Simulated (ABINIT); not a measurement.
Runs of ABINIT 10.8.3 (patched build) on ZrO2. The structure is orthorhombic, space group Pca2_1 (No. 29). The conventional cell has a = 5.260 Å, b = 5.068 Å, c = 5.077 Å, α = 90.00°, β = 90.00°, γ = 90.00°. Zr (site symmetry 1) has 7 O at 2.05 to 2.26 Å as nearest neighbours. O (site symmetry 1) has 4 Zr at 2.11 to 2.26 Å as nearest neighbours. O (site symmetry 1) is surrounded by 3 Zr at 2.05 to 2.15 Å. Measurements of this composition are mostly on another form, of space group No. 14.

```tsv
task	level	potentials or basis	cell	k mesh	cutoff (eV)	fine-grid cutoff	cell freedom (optcell)	cutoff smearing ecutsm (Ha)	optimiser (ionmov)	force stop (Ha/bohr)	gap on the mesh (eV)	pressure (GPa)	largest force (eV/Å)
relaxation of cell and atoms	LDA	JTH PAW LDA v2.0	relaxed	3 × 3 × 3	626	1224.51 eV	2	0.5	2	5e-05	3.93	0.0	-
single point	PBE	JTH PAW PBE v2.0	as given	5 × 5 × 5	626	1224.51 eV	-	-	-	-	3.88	5.5	0.24
band structure	PBEsol	JTH PAW PBE v2.0	as given	3 × 3 × 3	626	1224.51 eV	-	-	-	-	3.85	-1.4	0.22
band structure	PBE	JTH PAW PBE v2.0	as given	3 × 3 × 3	626	1224.51 eV	-	-	-	-	(b)	5.5	0.24
band structure	LDA	JTH PAW LDA v2.0	as given	3 × 3 × 3	626	1224.51 eV	-	-	-	-	(a)	-7.0	0.22
band structure	r2SCAN	JTH PAW PBE v2.0	as given	3 × 3 × 3	762	1360.57 eV	-	-	-	-	4.43	-	0.23
```

Alike in all rows: no spin polarisation; smearing fermi-dirac 0.05 eV.

Problem. Fill in the values left out.

Solution. (a) 3.81; (b) 3.92.

Caveats: an odd mesh through Γ misses points on the zone boundary, where band edges often lie (some runs); the PAW data sets were made with another functional, which shifts forces and pressure a little (some runs).

A k mesh can miss the band edges, and the runs leave out spin-orbit coupling on Zr.

Not every run made on this cell is shown here.

Wall-clock times with 12 atoms in the input: r2SCAN band structure, 7.9 min on 4 MPI ranks; LDA band structure, 11 min on one thread; PBE band structure, 12 min on one thread; PBEsol band structure, 12 min on one thread; LDA cell relaxation, 14 min on 4 MPI ranks; PBE single point, 14 min on one thread. They ran on various Arm Neoverse and Intel Xeon processors. Launch command of the longest: `abinit run.abi > log 2>&1`. This isn't a like-for-like benchmark. The hosts were shared, so the times are rough.
